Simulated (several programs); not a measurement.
BiOCl (from a published structure), relaxed with r2SCAN+rVV10 in the unnamed code, was computed with several methods. It is tetragonal, P4/nmm (No. 129); conventional cell a = 3.887 Å, c = 7.372 Å, 18.56 Å³ an atom. Around Bi lie 4 O at 2.31 Å and 4 Cl at 3.05 Å; around Cl lie 4 Bi at 3.05 Å and 4 O at 3.24 Å; around O lie 4 Bi at 2.31 Å and 4 Cl at 3.24 Å. Computed at 0 K without zero-point motion; spin polarisation is off.

```
Bi Cl O
1.0
     3.88709    0.00000    0.00000
     0.00000    3.88709    0.00000
     0.00000    0.00000    7.37178
Bi Cl O
2 2 2
Direct
  0.50000 0.00000 0.32993
  0.00000 0.50000 0.67007
  0.00000 0.50000 0.14913
  0.50000 0.00000 0.85087
  0.00000 0.00000 0.50000
  0.50000 0.50000 0.50000
```

Gaps and times are for a single point on this cell; volume and bulk modulus come from each method's own relaxation or energy curve at fixed shape, which is too stiff where a cell has free coordinates or axes. Times are rough, from shared hosts (Arm Neoverse N1). A double dagger marks a value from a curve with shape and coordinates held. PM6 (MOPAC), PM7 (MOPAC), GFN1-xTB (tblite), GFN2-xTB (tblite) treat a cluster of cells at its zone centre, which samples few k points: where these miss a band edge, the gap comes out too large for that reason alone. Gaps from k meshes are read at a limited set of points (mesh, symmetry points, PBE's band edges), so each method's own least gap may be somewhat smaller. xTB and the PM methods were fitted mostly to molecules, and can miss a solid's gap by electronvolts. Minimal bases can be far off for gaps. Times of the plane-wave rungs are withheld (a dash), since they come from other jobs, hosts and meshes; the meshes of hybrids and Hartree-Fock don't converge their gaps to the digits shown. Curves at held shape can't give the bulk modulus of a layered or molecular crystal, so none is listed. GLLB-SC's gap includes the derivative discontinuity. G0W0 is at finite bands, cutoff and mesh. d marks a direct gap, i an indirect one (no mark: not told apart), a dash a value that wasn't computed or didn't pass its checks.

```tsv
method	kind	gap (eV)	own volume (Å³/atom)	bulk modulus (GPa)	atoms computed	processor time
PBE-D3(BJ)	semilocal	–	18.69	–	6	–
r2SCAN+rVV10	semilocal	–	18.56	–	6	–
PBE-D4	semilocal	–	18.70	–	6	–
light PBE (260 eV, its own mesh)	light plane-wave	2.59 i	–	–	6	3.5 s
GFN1-xTB (tblite)	tight binding	3.66	16.97‡	–	cluster	–
GFN2-xTB (tblite)	tight binding	2.78	17.56‡	–	cluster	–
PBE	semilocal	2.61 i	–	–	6	–
LDA	semilocal	2.47 i	–	–	6	–
PBE/SZV (CP2K)	small basis	1.93 i	–	–	6	–
G0W0@PBE (120 eV screening cutoff)	many-body	3.48	–	–	6	–
PM6 (MOPAC)	semi-empirical	5.75	–	–	cluster	–
PBE+SOC	semilocal	2.30 i	–	–	6	–
PBE/DZVP (CP2K)	small basis	2.45 i	19.85‡	–	6	–
r2SCAN	semilocal	3.02 i	–	–	6	–
r2SCAN0	hybrid	4.57 i	–	–	6	–
PBE0	hybrid	4.27 i	–	–	6	–
GLLB-SC (GPAW)	model potential	4.44	–	–	6	–
DDH-PBE0	hybrid	3.70 i	–	–	6	–
PM7 (MOPAC)	semi-empirical	4.02	17.54‡	–	cluster	–
HSE06	hybrid	3.58 i	–	–	6	–
```

Question: How far from the measured values lie the methods that can be set against them?

Answer:
- Volume, measured 18.49 Å³ an atom: PBE-D3(BJ) +1.1 %, r2SCAN+rVV10 +0.4 %, PBE-D4 +1.1 %.
The calculations are for a static lattice; samples hold vibrations, temperature and, in optical gaps, excitons. A measured value is shown where most reports agree with it, and only for the quantities listed. Sources: 18.49 Å³ an atom (293 K; Crystallography Open Database).

Only the rows marked +SOC include spin-orbit coupling.
